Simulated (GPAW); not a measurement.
The system is Fe2Ge.

```
Ge Fe
1.0
     4.16363    0.00000    0.00000
    -2.08182    3.60581    0.00000
     0.00000    0.00000    2.62647
Ge Fe
1 2
Direct
  0.00000 0.00000 0.00000
  0.33333 0.66667 0.50000
  0.66667 0.33333 0.50000
```

The cell comes from a database or a generator and needn't be the stable form of this composition.

* Program: GPAW 26.7.0
* Task: single point
* Functional: PBEsol
* Potentials or basis: PAW data sets generated in the run's folder for this functional
* Cutoff: 600 eV
* Basis: pw
* k mesh: 7 × 7 × 10
* Occupations: fermi-dirac, width 0.05 eV
* Spin: collinear spin, ferromagnetic start
* Starting moments: [0.0, 3.0, 3.0] μB

On this cell: pressure -5.8 GPa; largest force under 0.003 eV/Å; net moment 5.03 μB per cell; site moments Ge +0.01; Fe +2.43 μB; band gap on the k mesh none (metal or under the smearing width).

The same run follows on a disturbed copy (atoms moved at random, drawn with an rms of 0.05 Å):

```
CELL_PARAMETERS angstrom
4.16363 0.00000 0.00000
-2.08182 3.60581 0.00000
0.00000 0.00000 2.62647
ATOMIC_POSITIONS crystal
Ge 0.00423 0.99775 0.99295
Fe 0.34121 0.66797 0.49100
Fe 0.67388 0.34645 0.50767
```

Q: What changes?

A: The energy (extrapolated to zero smearing) moves by +2.5 meV/atom; pressure -5.8 GPa; largest force 0.513 eV/Å; net moment 5.02 μB per cell; site moments Ge +0.01; Fe +2.42 μB; band gap on the k mesh none (metal or under the smearing width).

Forces on the atoms (eV/Å):
```
Ge  -0.014  0.146  0.017
Fe  -0.212  0.253 -0.248
Fe   0.226 -0.399  0.231
```

Stress tensor (GPa, compression positive):
```
-5.15 -0.60  0.03
-0.60 -6.84  0.00
 0.03  0.00 -5.26
```

Cost: of two timed runs behind this (PBEsol single point; inputs of 3 atoms), the shorter needed 54 s of wall time and the longer 4.7 min, on one thread of Arm Neoverse V2. The hosts were shared with other jobs.
